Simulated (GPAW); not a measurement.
# YZn (Pm-3m) in GPAW: convergence with density grid spacing (A)

Aim: find how far density grid spacing (A) must go before the results for YZn settle, at PBE. This setting moves, with any that are tied to it; all else stays.

Everything below comes from runs of GPAW 26.7.0. Logs are shortened: lines on timing, memory, paths and dates and some standing lists are left out, and cuts for length are marked. The log counts tension as positive stress, the text compression.

**1. The crystal as given**

It takes space group Pm-3m (No. 221, cubic). Conventional cell: a = 3.560 Å, b = 3.560 Å, c = 3.560 Å, α = 90.00°, β = 90.00°, γ = 90.00°. Y (site symmetry m-3m) has 8 Zn at 3.08 Å as nearest neighbours. Zn (site symmetry m-3m) has 8 Y at 3.08 Å as nearest neighbours.

**2. With density grid spacing (A) 0.24**

run.py reads:

```python
from ase.dft.bandgap import bandgap
from ase.io import read, write
from ase.units import GPa
from gpaw import GPAW, PW

atoms = read('POSCAR')

calc = GPAW(mode=PW(600),
            h=0.24,
            xc='PBE',
            kpts={'size': (8, 8, 8), 'gamma': True},
            occupations={'name': 'fermi-dirac', 'width': 0.05},
            nbands=22,
            convergence={'density': 1e-05, 'energy': 1e-05},
            maxiter=100,
            txt='gpaw.txt')
atoms.calc = calc
energy = atoms.get_potential_energy()
forces = atoms.get_forces()
stress = atoms.get_stress()
calc.write('gs.gpw')
write('result.traj', atoms)
print(f'Energy: {energy:.6f} eV')
print('Forces (eV/A):')
print(forces.round(4))
print('Stress (GPa):', (stress / GPa).round(3))
print('Fermi level:', round(calc.get_fermi_level(), 4), 'eV')
print(f'Gap: {bandgap(calc)[0]:.4f} eV, direct: {bandgap(calc, direct=True)[0]:.4f} eV')
```

POSCAR reads:

```
YZn
1.0
    3.5600000000      0.0000000000      0.0000000000
    0.0000000000      3.5600000000      0.0000000000
    0.0000000000      0.0000000000      3.5600000000
Y Zn
1 1
Direct
    0.0000000000      0.0000000000      0.0000000000
    0.5000000000      0.5000000000      0.5000000000
```

Potentials or basis: GPAW PAW data sets (gpaw-data 1.2.1), pw.

The run is started by

```
$ OMP_NUM_THREADS=1 python run.py
```

gpaw.txt:

```text
__  _  _
 | _ |_)|_||  |
 |__||  | ||/\| - 26.7.0

Input parameters:
  mode=PW(ecut=600.0),
  convergence={'density': 1e-05, 'energy': 1e-05},
  h=0.24,
  kpts=MonkhorstPack(size=(8, 8, 8), gamma=True),
  maxiter=100,
  nbands=22,
  occupations=Occupations(name='fermi-dirac', width=0.05),
  xc=XC(name='PBE')

Diagonalizing LCAO Hamiltonian
Converting LCAO to pw mode
   .--------.
  /|        |
 * |        |
 | |   Zn   |
 | .--------.
 |/        /
 Y--------*

Atoms  # Å, Bohr magnetons
|   | symbol |        x |        y |        z |    initial magnetic moments |
|---|--------|----------|----------|----------|-----------------------------|
| 0 |      Y | 0.000000 | 0.000000 | 0.000000 | ( 0.0000,  0.0000,  0.0000) |
| 1 |     Zn | 1.780000 | 1.780000 | 1.780000 | ( 0.0000,  0.0000,  0.0000) |

Unit cell  # Å
| periodic |        x |        y |        z |  lengths |    angles |
|----------|----------|----------|----------|----------|-----------|
|      yes | 3.560000 | 0.000000 | 0.000000 | 3.560000 | 90.000000 |
|      yes | 0.000000 | 3.560000 | 0.000000 | 3.560000 | 90.000000 |
|      yes | 0.000000 | 0.000000 | 3.560000 | 3.560000 | 90.000000 |

Number of symmetries: 48
Symmetry operations  # r_c * U_cc + t_c -> r_c
|    | kind |            matrix            |
|----|------|------------------------------|
|  0 |  E   |  1, 0, 0,  0, 1, 0,  0, 0, 1 |
|  1 |  σ   |  1, 0, 0,  0, 1, 0,  0, 0,-1 |
|  2 |  σ   |  1, 0, 0,  0, 0, 1,  0, 1, 0 |
|  3 |  C4  |  1, 0, 0,  0, 0, 1,  0,-1, 0 |
|  4 |  C4  |  1, 0, 0,  0, 0,-1,  0, 1, 0 |
|  5 |  σ   |  1, 0, 0,  0, 0,-1,  0,-1, 0 |
|  6 |  σ   |  1, 0, 0,  0,-1, 0,  0, 0, 1 |
|  7 |  C2  |  1, 0, 0,  0,-1, 0,  0, 0,-1 |
|  8 |  σ   |  0, 1, 0,  1, 0, 0,  0, 0, 1 |
|  9 |  C2  |  0, 1, 0,  1, 0, 0,  0, 0,-1 |
| 10 |  C3  |  0, 1, 0,  0, 0, 1,  1, 0, 0 |
| 11 |  S6  |  0, 1, 0,  0, 0, 1, -1, 0, 0 |
| 12 |  S6  |  0, 1, 0,  0, 0,-1,  1, 0, 0 |
| 13 |  C3  |  0, 1, 0,  0, 0,-1, -1, 0, 0 |
[... 132 lines left out ...]
Reference energy: -140952.710586  # eV

eigensolver:
  PPCG
  Converge bands: occupied
  niter=2

density mixing:
  MSR1-Mixer
  Pratt-step length: 0.05
  Maximum mixing coefficient: 0.75
  Old densities: 10
  SVD Regularization: 0.005
  Good broyden scale: 1.0
  Trust region scale: 1.0
  Backstep threshold: 4.0
  History deletion threshold: 6.0
  Fourier metric: weight=20.0, sigma=0.015

occupation numbers:
  Fermi-Dirac:
    width: 0.0500  # eV

poisson solver:
  ecut: 4800.0  # eV

xc functional:
  name: PBE with 2 nearest neighbor stencil

convergence criteria:
- Maximum integral of absolute [dens]ity change: 1e-05 electrons / valence electron
- Maximum [total energy] change in last 3 cyles: 1e-05 eV / valence electron
- Maximum integral of absolute [eigenst]ate change: 4e-08 eV^2 / valence electron
maximum number of iterations: 100

SCF iterations
|iter     | |      energy | eigst |  dens |
|---------|-|-------------|-------|-------|
|iter:   1| |   -6.851298 | +0.01 |       |
|iter:   2| |   -6.793419 | -1.69 | -1.37 |
|iter:   3| |   -6.623485 | -1.44 | -1.40 |
|iter:   4| |   -6.625932 | -2.94 | -1.90 |
|iter:   5| |   -6.626136 | -2.93 | -2.16 |
|iter:   6| |   -6.626324 | -4.31 | -2.77 |
|iter:   7| |   -6.626325c| -5.38 | -3.41 |
|iter:   8| |   -6.626326c| -6.89 | -4.23 |
|iter:   9| |   -6.626326c| -7.06 | -4.48 |
|iter:  10| |   -6.626326c| -8.14c| -5.74c|

Converged in 10 steps
Energy contributions relative to reference atoms: (reference = -140952.710586)

Energy contributions:
  Kinetic:          -1.279588
  Coulomb:           3.087559
  Zero:             -0.209618
  External:          0.000000
  Xc:               -8.214197
  Entropy:          -0.020964
  Spinorbit:         0.000000
  ----------------------------
  Free energy:      -6.636808
  Extrapolated:     -6.626326

dipole moment: (-13.292062, -13.292062, -13.292062)  # |e|*Ang

Fermi level: 6.925
Eigenvalues  # (at kpt = [0.000, 0.000, 0.000])
| band index |      eig [eV] | occ [0-2] |
|------------|---------------|-----------|
|          0 |       -35.798 |     2.000 |
|        ... |               |           |
|          4 |        -0.138 |     2.000 |
|          5 |        -0.138 |     2.000 |
|          6 |        -0.119 |     2.000 |
|          7 |         0.070 |     2.000 |
|          8 |         0.070 |     2.000 |
|          9 |         0.070 |     2.000 |
[... 8 lines left out ...]
|         18 |        15.964 |     0.000 |
|         19 |        18.999 |     0.000 |
|        ... |               |           |
|         21 |        21.193 |     0.000 |

No gap
No difference between direct/indirect transitions

Forces  # eV/Ang
|        x |        y |        z |
|----------|----------|----------|
| -0.00000 | -0.00000 | -0.00000 |  # Y    0
|  0.00000 |  0.00000 |  0.00000 |  # Zn   1

Stress tensor  # eV/Ang^3
|         x |         y |         z |
|-----------|-----------|-----------|
| -0.005759 |  0.000000 |  0.000000 |
|  0.000000 | -0.005759 |  0.000000 |
|  0.000000 |  0.000000 | -0.005759 |

# Writing to gs.gpw (mode='')
```

It took 13 s on 1 thread of Arm Neoverse V1, shared host; peak memory 0.16 GiB.

Results:

- Free energy: -6.6368 eV
- Pressure: 0.9 GPa
- Band gap on the k mesh: none (metal or under the smearing width)

**3. With density grid spacing (A) 0.2**

Edit run.py of step 2 so:

```diff
@@ -8,3 +8,3 @@
 calc = GPAW(mode=PW(600),
-            h=0.24,
+            h=0.2,
             xc='PBE',
```

POSCAR is that of step 2.

Potentials or basis: GPAW PAW data sets (gpaw-data 1.2.1), pw.

The run is started by

```
$ OMP_NUM_THREADS=1 python run.py
```

Wall time 18 s (1 thread of Arm Neoverse V1, shared host); peak memory 0.16 GiB.

Results:

```yaml
Free_energy: -6.6360 eV
Pressure: 0.9 GPa
Band_gap_on_the_k_mesh: none (metal or under the smearing width)
```

**4. With density grid spacing (A) 0.17**

Edit run.py of step 3 so:

```diff
@@ -8,3 +8,3 @@
 calc = GPAW(mode=PW(600),
-            h=0.2,
+            h=0.17,
             xc='PBE',
```

POSCAR is that of step 3.

The run is started by

```
$ OMP_NUM_THREADS=1 python run.py
```

Wall time 23 s (1 thread of Arm Neoverse V1, shared host); peak memory 0.16 GiB.

Results:

| Quantity | Value |
| --- | --- |
| Free energy | -6.6359 eV |
| Pressure | 0.9 GPa |
| Band gap on the k mesh | none (metal or under the smearing width) |

**5. With density grid spacing (A) 0.15**

Edit run.py of step 4 so:

```diff
@@ -8,3 +8,3 @@
 calc = GPAW(mode=PW(600),
-            h=0.17,
+            h=0.15,
             xc='PBE',
```

POSCAR is that of step 4.

The run is started by

```
$ OMP_NUM_THREADS=1 python run.py
```

It took 26 s on 1 thread of Arm Neoverse V1, shared host; peak memory 0.17 GiB.

Results (log left out):

```yaml
Free_energy: -6.6359 eV
Pressure: 0.9 GPa
Band_gap_on_the_k_mesh: none (metal or under the smearing width)
```

**6. With density grid spacing (A) 0.13**

Edit run.py of step 5 so:

```diff
@@ -8,3 +8,3 @@
 calc = GPAW(mode=PW(600),
-            h=0.15,
+            h=0.13,
             xc='PBE',
```

POSCAR is that of step 5.

Potentials or basis: GPAW PAW data sets (gpaw-data 1.2.1), pw.

The run is started by

```
$ OMP_NUM_THREADS=1 python run.py
```

Wall time 38 s (1 thread of Arm Neoverse V1, shared host); peak memory 0.19 GiB.

It converged, with:

```yaml
Free_energy: -6.6359 eV
Pressure: 0.9 GPa
Band_gap_on_the_k_mesh: none (metal or under the smearing width)
```

**7. With density grid spacing (A) 0.11**

Edit run.py of step 6 so:

```diff
@@ -8,3 +8,3 @@
 calc = GPAW(mode=PW(600),
-            h=0.13,
+            h=0.11,
             xc='PBE',
```

POSCAR is that of step 6.

The run is started by

```
$ OMP_NUM_THREADS=1 python run.py
```

Run time: 71 s. Hardware: 1 thread of Arm Neoverse V1, shared host; peak memory 0.24 GiB.

It converged, with:

```
Free energy            : -6.6359 eV
Pressure               : 0.9 GPa
Band gap on the k mesh : none (metal or under the smearing width)
```

**8. With density grid spacing (A) 0.09**

Edit run.py of step 7 so:

```diff
@@ -8,3 +8,3 @@
 calc = GPAW(mode=PW(600),
-            h=0.11,
+            h=0.09,
             xc='PBE',
```

POSCAR is that of step 7.

The run is started by

```
$ OMP_NUM_THREADS=1 python run.py
```

Run time: 89 s. Hardware: 1 thread of Arm Neoverse V1, shared host; peak memory 0.29 GiB.

It converged, with:

* Free energy: -6.6359 eV
* Pressure: 0.9 GPa
* Band gap on the k mesh: none (metal or under the smearing width)

**9. Summary**

| density grid spacing (A) | energy less the tightest run, at zero smearing (meV/atom) | SCF cycles | CPU time (s) | peak memory (GiB) |
| --- | --- | --- | --- | --- |
| 0.24 | -0.45 | 10 | 13 | 0.16 |
| 0.2 | -0.02 | 10 | 18 | 0.16 |
| 0.17 | -0.01 | 10 | 23 | 0.16 |
| 0.15 | -0.01 | 10 | 26 | 0.17 |
| 0.13 | 0.00 | 10 | 38 | 0.19 |
| 0.11 | 0.00 | 10 | 71 | 0.24 |
| 0.09 | 0.00 | 10 | 89 | 0.29 |

Against the tightest run, the energy stays within 1 meV/atom from 0.24 on. The tightest run that finished is the yardstick and may itself not be fully converged.
